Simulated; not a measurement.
The calculation used DFT PBE, scalar-relativistic, plane waves, PAW. All cells share a 420 eV cutoff and Γ-centred k meshes spaced at most 0.3 Å⁻¹ (0.19 for metals, 2π included).

All energies are static (0 K, no zero-point motion). The comparison covers the computed candidates alone. For metals, differences of a few meV/atom aren't resolved. No run is spin-polarised.

Problem. Order these relaxed structures of CaCd2P2 by energy, lowest first, with the energy over the lowest of them.
A.

```
Ca Cd P
1.0
     4.31241    0.00000    0.00000
    -2.15620    3.73465    0.00000
     0.00000    0.00000    7.06241
Ca Cd P
1 2 2
Direct
  0.00000 0.00000 0.00000
  0.33333 0.66667 0.63896
  0.66667 0.33333 0.36104
  0.33333 0.66667 0.23936
  0.66667 0.33333 0.76064
```

B.

```
Ca Cd P
1.0
    -2.06825    2.06825    6.58992
     2.06825   -2.06825    6.58992
     2.06825    2.06825   -6.58992
Ca Cd P
1 2 2
Direct
  0.00000 0.00000 0.00000
  0.25000 0.75000 0.50000
  0.75000 0.25000 0.50000
  0.61387 0.61387 0.00000
  0.38613 0.38613 0.00000
```

Solution. A (0 meV/atom), B (242 meV/atom).

Run times: 6 of the runs behind this (PBE cell relaxation) took 10 s to 4.5 min of wall time each (median 40 s), on 1 to 2 threads of Arm Neoverse V1 or Intel Xeon Platinum 8488C (Sapphire Rapids), where recorded. Some hosts were shared with other jobs. The program was a development build.
